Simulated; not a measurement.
**K2S: the effect of functional**

K2S:

```
CELL_PARAMETERS angstrom
0.00000 3.70694 3.70694
3.70694 0.00000 3.70694
3.70694 3.70694 0.00000
ATOMIC_POSITIONS crystal
K 0.25000 0.25000 0.25000
K 0.75000 0.75000 0.75000
S 0.00000 0.00000 0.00000
```

The cell is a database's computed one.

Alike in all runs:

- Program: an electronic-structure code
- Task: band structure
- Potentials or basis: all-electron LAPW, scalar-relativistic
- Cutoff: 119 eV (chosen from the basis error)
- Basis error allowed: 0.002 eV/atom
- k mesh: 6 × 6 × 6
- Occupations: fermi-dirac, width 0.05 eV
- Spin: no spin polarisation

| functional | gap on the mesh (eV) | pressure (GPa) |
| --- | --- | --- |
| PBE | 2.37 | 0.4 |
| LDA | 2.10 | -1.8 |
| PBEsol | ? | ? |

**Question.** What does the run with functional PBEsol give?

**Answer.** gap on the mesh 2.27 eV; pressure -0.6 GPa.

Wall-clock times with 3 atoms in the input: LDA band structure, 3 s; PBEsol band structure, 3.2 s; PBE band structure, 3.3 s. They ran on 2 threads of Arm Neoverse V2. Each time covers all that its run computed. The hosts were shared with other jobs. The program was a development build.
